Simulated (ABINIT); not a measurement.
# TaSe2 (P-3m1) in ABINIT: notebook, part 2 of 3

ABINIT 10.8.3 (patched build).

### 3 Band structure, LDA

Contents of run.abi:

```
# Datasets: ground state, then fixed potential
ndtset 2

# Pseudopotentials
pp_dirpath "./"
pseudos "Ta.hgh, Se.hgh"

# Structure
acell 3.5098476785 3.5098476785 6.59959885 Angstrom
rprim
     1.0000000000     0.0000000000     0.0000000000
    -0.5000000000     0.8660254038     0.0000000000
     0.0000000000     0.0000000000     1.0000000000
ntypat 2
znucl 73 34
natom 3
typat 1 2 2
xred
     0.0000000000     0.0000000000     0.0000000000
     0.3333333333     0.6666666667     0.2466072700
     0.6666666667     0.3333333333     0.7533927300

# Plane-wave basis
ecut 20.0

# Exchange and correlation
ixc 7

# Bands and occupations
occopt 3
tsmear 0.05 eV

# SCF cycle
nstep 100

# Output
iomode 3
prtwf 0
prteig 0
prtebands 0
prtden1 1

# Dataset 1
kptopt1 1
ngkpt1 9 9 4
nshiftk1 1
shiftk1 0.0 0.0 0.0
nband1 13
tolvrs1 1.0e-10

# Dataset 2: bands along G-M-K-G-A-L-H-A
iscf2 -2
getden2 1
nband2 17
nbdbuf2 2
tolwfr2 1.0e-12
kptopt2 -7
ndivsm2 6
prteig2 1
kptbounds2
     0.0000000000     0.0000000000     0.0000000000
     0.5000000000     0.0000000000     0.0000000000
     0.3333333333     0.3333333333     0.0000000000
     0.0000000000     0.0000000000     0.0000000000
     0.0000000000     0.0000000000     0.5000000000
     0.5000000000     0.0000000000     0.5000000000
     0.3333333333     0.3333333333     0.5000000000
     0.0000000000     0.0000000000     0.5000000000
```

Potentials or basis: HGH LDA.

Run with:

```
$ abinit run.abi > log 2>&1
```

run.abo:

```text
.Version 10.8.3 of ABINIT
 DATASET    1 : space group P-3 m 1 (#164); Bravais hP (primitive hexag.)
================================================================================
 Values of the parameters that define the memory need for DATASET  1.
     intxc =       0    ionmov =       0      iscf =       7    lmnmax =       6
     lnmax =       6     mgfft =      54  mpssoang =       3    mqgrid =    3001
     natom =       3  nloc_mem =       1    nspden =       1   nspinor =       1
    nsppol =       1      nsym =      12    n1xccc =       0    ntypat =       2
    occopt =       3   xclevel =       1
       mpw =        2048          nfft =       48600          nkpt =          43
================================================================================
================================================================================

 DATASET    2 : space group P-3 m 1 (#164); Bravais hP (primitive hexag.)
================================================================================
 Values of the parameters that define the memory need for DATASET  2.
     intxc =       0    ionmov =       0      iscf =      -2    lmnmax =       6
     lnmax =       6     mgfft =      54  mpssoang =       3    mqgrid =    3001
     natom =       3  nloc_mem =       1    nspden =       1   nspinor =       1
    nsppol =       1      nsym =      12    n1xccc =       0    ntypat =       2
    occopt =       3   xclevel =       1
       mpw =        2051          nfft =       48600          nkpt =          79
================================================================================
================================================================================

[... 1186 lines left out ...]
   0.45517
 kpt#  78, nband= 17, wtk=  1.00000, kpt=  0.0222  0.0222  0.5000 (reduced coord)
  -0.39979   -0.36818   -0.06712    0.00518    0.01582    0.02668    0.11608    0.12034
   0.14313    0.14549    0.16520    0.27926    0.28412    0.34152    0.35340    0.42902
   0.46879
 kpt#  79, nband= 17, wtk=  1.00000, kpt=  0.0000  0.0000  0.5000 (reduced coord)
  -0.40045   -0.36843   -0.06797    0.01548    0.01548    0.01673    0.12884    0.12884
   0.13796    0.13796    0.15988    0.28487    0.28487    0.33561    0.35060    0.42691
   0.47591

== END DATASET(S) ==============================================================
================================================================================

 -outvars: echo values of variables after computation  --------
            acell      6.6326508560E+00  6.6326508560E+00  1.2471434367E+01 Bohr
           etotal1    -2.4179487442E+01
            fcart1    -2.7064545600E-29  4.6877168063E-29 -0.0000000000E+00
                      -1.8945181920E-28  2.3438584031E-28 -3.8644784868E-03
                       2.1651636480E-28 -2.8126300838E-28  3.8644784868E-03
            rprim      1.0000000000E+00  0.0000000000E+00  0.0000000000E+00
                      -5.0000000000E-01  8.6602540380E-01  0.0000000000E+00
                       0.0000000000E+00  0.0000000000E+00  1.0000000000E+00
           strten1     2.3738149557E-04  2.3738149539E-04  1.6437008466E-04
                       0.0000000000E+00  0.0000000000E+00  0.0000000000E+00
           xangst      0.0000000000E+00  0.0000000000E+00  0.0000000000E+00
                       9.1722697774E-17  2.0264115020E+00  1.6275090555E+00
                       1.7549238393E+00  1.0132057510E+00  4.9720897945E+00
             xred      0.0000000000E+00  0.0000000000E+00  0.0000000000E+00
                       3.3333333333E-01  6.6666666667E-01  2.4660727000E-01
                       6.6666666667E-01  3.3333333333E-01  7.5339273000E-01
 Calculation completed.
```

It took 69 s on 1 thread of Arm Neoverse V2, shared host; peak memory 0.11 GiB.

What came out:

```yaml
Free_energy: -657.9574 eV
Largest_force: 0.199 eV/Å
Band_gap_on_the_k_mesh: none (metal or under the smearing width)
Valence_electrons_inside_the_program's_atomic_spheres: Ta 1.65; Se 3.29
```

Forces in eV/Å, atoms in the order of the input:
```
Ta   0.000  0.000  0.000
Se   0.000  0.000 -0.199
Se   0.000  0.000  0.199
```

Levels at the corners of the path, in eV from the Fermi level:
| point | band 6 | band 7 | band 8 | band 9 | band 10 | band 11 |
| --- | --- | --- | --- | --- | --- | --- |
| Γ | -1.25 | -0.07 | -0.06 | -0.06 | 0.11 | 0.11 |
| M | -3.33 | -3.05 | -1.63 | -0.88 | 2.09 | 2.58 |
| K | -3.41 | -3.41 | -3.12 | 1.24 | 1.79 | 1.79 |
| Γ | -1.25 | -0.07 | -0.06 | -0.06 | 0.11 | 0.11 |
| A | -3.20 | -0.15 | -0.15 | 0.10 | 0.10 | 0.69 |
| L | -3.42 | -2.15 | -1.44 | -1.17 | 2.09 | 2.57 |
| H | -3.51 | -3.24 | -3.24 | 1.25 | 1.25 | 1.26 |
| A | -3.20 | -0.15 | -0.15 | 0.10 | 0.10 | 0.69 |

Caveat: the cutoff is too short for stress, so the log's stress isn't used; spin-orbit coupling is left out, which moves the levels of the heavy elements; HGH potentials are hard and often keep d shells in the core, so these values are rough.

### 4 Equation of state, PBE

Contents of run.abi:

```
# Datasets: one volume each
ndtset 7
getwfk -1
scalecart1 3*0.9795861087
scalecart2 3*0.9864848297
scalecart3 3*0.9932883884
scalecart4 3*1.0000000000
scalecart5 3*1.0066227096
scalecart6 3*1.0131594038
scalecart7 3*1.0196128224

# Pseudopotentials
pp_dirpath "./"
pseudos "Ta.GGA_PBE-JTH.xml, Se.GGA_PBE-JTH.xml"

# Structure
acell 3.5098476785 3.5098476785 6.59959885 Angstrom
rprim
     1.0000000000     0.0000000000     0.0000000000
    -0.5000000000     0.8660254038     0.0000000000
     0.0000000000     0.0000000000     1.0000000000
ntypat 2
znucl 73 34
natom 3
typat 1 2 2
xred
     0.0000000000     0.0000000000     0.0000000000
     0.3333333333     0.6666666667     0.2466072700
     0.6666666667     0.3333333333     0.7533927300

# Plane-wave basis
ecut 10.0
pawecutdg 20.0

# k points
kptopt 1
ngkpt 9 9 4
nshiftk 1
shiftk 0.0 0.0 0.0

# Exchange and correlation
ixc 11

# Bands and occupations
nband 17
occopt 3
tsmear 0.05 eV

# SCF cycle
nstep 100
tolvrs 1.0e-9

# Output
iomode 3
prtwf 1
prtden 0
prteig 0
prtebands 0
```

Potentials or basis: JTH PAW PBE v2.0.

Run with:

```
$ abinit run.abi > log 2>&1
```

run.abo:

```text
.Version 10.8.3 of ABINIT
 DATASET    1 : space group P-3 m 1 (#164); Bravais hP (primitive hexag.)
================================================================================
 Values of the parameters that define the memory need for DATASET  1.
     intxc =       0    ionmov =       0      iscf =      17    lmnmax =      18
     lnmax =       6     mgfft =      36  mpssoang =       3    mqgrid =    3001
     natom =       3  nloc_mem =       2    nspden =       1   nspinor =       1
    nsppol =       1      nsym =      12    n1xccc =       1    ntypat =       2
    occopt =       3   xclevel =       2
       mpw =         689          nfft =       14400          nkpt =          43
 PAW method is used; the additional fine FFT grid is defined by:
   mgfftf=        50    nfftf =     45000
================================================================================
================================================================================
[... 71 lines left out ...]
 DATASET    7 : space group P-3 m 1 (#164); Bravais hP (primitive hexag.)
================================================================================
 Values of the parameters that define the memory need for DATASET  7.
     intxc =       0    ionmov =       0      iscf =      17    lmnmax =      18
     lnmax =       6     mgfft =      40  mpssoang =       3    mqgrid =    3001
     natom =       3  nloc_mem =       2    nspden =       1   nspinor =       1
    nsppol =       1      nsym =      12    n1xccc =       1    ntypat =       2
    occopt =       3   xclevel =       2
       mpw =         770          nfft =       16000          nkpt =          43
 PAW method is used; the additional fine FFT grid is defined by:
   mgfftf=        54    nfftf =     48600
================================================================================
================================================================================

--------------------------------------------------------------------------------
------------- Echo of variables that govern the present computation ------------
--------------------------------------------------------------------------------
 -outvars: echo values of preprocessed input variables --------
            acell      6.6326508560E+00  6.6326508560E+00  1.2471434367E+01 Bohr
              amu      1.80947900E+02  7.89600000E+01
             ecut      1.00000000E+01 Hartree
           getwfk          -1
              ixc          11
           jdtset        1    2    3    4    5    6    7
         kptrlatt        9    0    0      0    9    0      0    0    4
[... 169 lines left out ...]
 Radius for shape functions =  2.00656599
 Compensation charge density is not taken into account in XC energy/potential

   3.48246010E+03                                ecore*ucvol(ha*bohr**3)
--------------------------------------------------------------------------------

[... 1319 lines left out ...]
-Cartesian components of stress tensor (GPa)         [Pressure= -4.8916E+00 GPa]
- sigma(1 1)=  5.32947067E+00  sigma(3 2)=  0.00000000E+00
- sigma(2 2)=  5.32947066E+00  sigma(3 1)=  0.00000000E+00
- sigma(3 3)=  4.01577170E+00  sigma(2 1)=  0.00000000E+00

== END DATASET(S) ==============================================================
================================================================================

 -outvars: echo values of variables after computation  --------
            acell      6.6326508560E+00  6.6326508560E+00  1.2471434367E+01 Bohr
           etotal1    -7.8203044411E+01
           etotal2    -7.8205393881E+01
           etotal3    -7.8206895421E+01
           etotal4    -7.8207687981E+01
           etotal5    -7.8207777149E+01
           etotal6    -7.8207240393E+01
           etotal7    -7.8206153837E+01
            fcart1    -0.0000000000E+00 -0.0000000000E+00 -1.1564823173E-18
                      -6.2164241673E-29  1.0767162499E-28  2.5178932458E-02
                       6.2164241673E-29 -1.0767162499E-28 -2.5178932458E-02
            fcart2    -1.0974135551E-28  1.9007760343E-28 -2.3129646346E-18
                       5.4870677755E-29  4.7519400858E-28  1.8264351665E-02
                       5.4870677755E-29 -6.6527161201E-28 -1.8264351665E-02
            fcart3     1.9073193789E-28  4.7193915292E-29 -0.0000000000E+00
                       2.7247419698E-29 -1.4158174588E-28  1.1797598406E-02
                      -2.1797935759E-28  9.4387830584E-29 -1.1797598406E-02
            fcart4     1.8945181920E-28  4.6877168063E-29 -0.0000000000E+00
[... 52 lines left out ...]
           xangst3     0.0000000000E+00  0.0000000000E+00  0.0000000000E+00
                      -4.5617915678E-16  2.0128110151E+00  1.6165858468E+00
                       1.7431454721E+00  1.0064055075E+00  4.9387190590E+00
           xangst4     0.0000000000E+00  0.0000000000E+00  0.0000000000E+00
                       9.1722697774E-17  2.0264115020E+00  1.6275090555E+00
                       1.7549238393E+00  1.0132057510E+00  4.9720897945E+00
           xangst5     0.0000000000E+00  0.0000000000E+00  0.0000000000E+00
                      -6.4793106430E-17  2.0398318369E+00  1.6382875753E+00
                       1.7665461902E+00  1.0199159185E+00  5.0050185013E+00
           xangst6     0.0000000000E+00  0.0000000000E+00  0.0000000000E+00
                       1.2534094188E-17  2.0530778693E+00  1.6489261043E+00
                       1.7780175907E+00  1.0265389346E+00  5.0375195318E+00
           xangst7     0.0000000000E+00  0.0000000000E+00  0.0000000000E+00
                       1.7759085886E-17  2.0661551509E+00  1.6594291016E+00
                       1.7893428488E+00  1.0330775755E+00  5.0696065086E+00
             xred      0.0000000000E+00  0.0000000000E+00  0.0000000000E+00
                       3.3333333333E-01  6.6666666667E-01  2.4660727000E-01
                       6.6666666667E-01  3.3333333333E-01  7.5339273000E-01
 Calculation completed.
```

Wall time 95 s (1 thread of Arm Neoverse V2, shared host); peak memory 0.14 GiB.

Results:

```yaml
Equilibrium_volume: 23.77 Å³/atom
Bulk_modulus_at_fixed_shape_and_positions: 101 GPa
Pressure_derivative_of_the_bulk_modulus: 3.7
```

Energy against volume, from the lowest point:
| volume (Å³/atom) | energy (meV/atom) |
| --- | --- |
| 22.061 | 42.93 |
| 22.531 | 21.62 |
| 23.000 | 8.00 |
| 23.469 | 0.81 |
| 23.939 | 0.00 |
| 24.408 | 4.87 |
| 24.878 | 14.72 |

Caveat: the cutoff is too short for stress, so the log's stress isn't used; pressures at fixed basis lie under the slope of the energies; the cell was scaled at fixed shape and fractional positions, which overstates the stiffness of a crystal with free parameters, most of all of layers and chains; this functional lacks dispersion, which binds the layers, so the pressure and a relaxed spacing across them are unreliable. Spin-orbit coupling is left out, which matters for the levels of Ta.

[end of part 2 of 3]
